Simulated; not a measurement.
Calculated O-17 NMR of the central transition for H2SO4

Cell: a Materials Project structure (computed, not necessarily an observed phase).

Space group C2 (No. 5); a = 8.1981, b = 4.5877, c = 9.0677 Å, β = 116.79°.

| site | Wyckoff | site symmetry | x | y | z |
| --- | --- | --- | --- | --- | --- |
| H1 | 4c | 1 | 0.6233 | 0.8661 | 0.8874 |
| H3 | 4c | 1 | 0.2380 | 0.1305 | 0.6099 |
| S5 | 2b | 2 | 0.5000 | 0.3611 | 0.5000 |
| S6 | 2a | 2 | 0.5000 | 0.5945 | 0.0000 |
| O7 | 4c | 1 | 0.4115 | 0.1996 | 0.5781 |
| O9 | 4c | 1 | 0.4987 | 0.7961 | 0.8641 |
| O11 | 4c | 1 | 0.1365 | 0.0622 | 0.6340 |
| O13 | 4c | 1 | 0.8335 | 0.9333 | 0.9256 |

One atom of each set is listed; the run and its k-mesh use a cell of 14 atoms with edges of 4.70, 4.70, 9.07 Å.

Computed with an electronic-structure code: DFT, r2SCAN, plane waves and PAW, scalar-relativistic, 500 eV cutoff, Γ-centred 6×6×3 k-points, Fermi–Dirac smearing 0.02 eV.

O-17 has I = 5/2 and Q = -25.58 mb (Pyykkö 2018); at 7.05 T its Larmor frequency is ν₀ = 40.7 MHz. Only the quadrupole interaction is simulated: positions count from each site's isotropic chemical shift, and J coupling is left out, as are shift anisotropy and dipolar coupling, which fast spinning averages.

(1) Give C_Q, η, the quadrupolar product P_Q = |C_Q|(1 + η²/3)^½, the second-order isotropic shift and the breadth of the pattern (fast magic-angle spinning) for each O site.

## Answers

(1) 

```
site                               first shell  C_Q (MHz)     η  P_Q (MHz)  δ_QIS (ppm)  breadth (kHz)
  O7         1 S at 1.43 Å; also 1 H at 1.61 Å      -8.04  0.06       8.04         -234           20.8
  O9  1 H at 1.00 Å, 1 S at 1.54 Å, angle 113°      -9.46  0.78       10.4         -389           36.1
 O11  1 H at 1.00 Å, 1 S at 1.53 Å, angle 113°      -9.47  0.76       10.3         -387           35.9
 O13         1 S at 1.43 Å; also 1 H at 1.63 Å      -8.00  0.06       8.00         -232           20.6
```

δ_QIS = −(ν_Q²/30ν₀²)[I(I+1) − 3/4](1 + η²/3) × 10⁶ ppm with ν_Q = 3|C_Q|/[2I(2I−1)]; it falls as 1/B₀² in ppm, and the breadth as 1/B₀ in kHz.

The broadest static pattern spans 117 kHz. The table holds for spinning faster than that; slower spinning leaves sidebands.

At O7 and O13 V_zz points along its bond to S (within 2°) in each case.

The largest force is 0.4 eV/Å, so the atoms aren't at the calculated equilibrium and relaxing them would move these values.

Run time: the run behind this (14 atoms in its input) took 67 s (wall time) on one thread of Arm Neoverse V1. Command: `dft run input.yaml --threads 1 --pin off --max-ram 2560MiB --backend cpu --events-out ev --progress --plain --runs-dir out`. The host was shared, and the program was a development build.
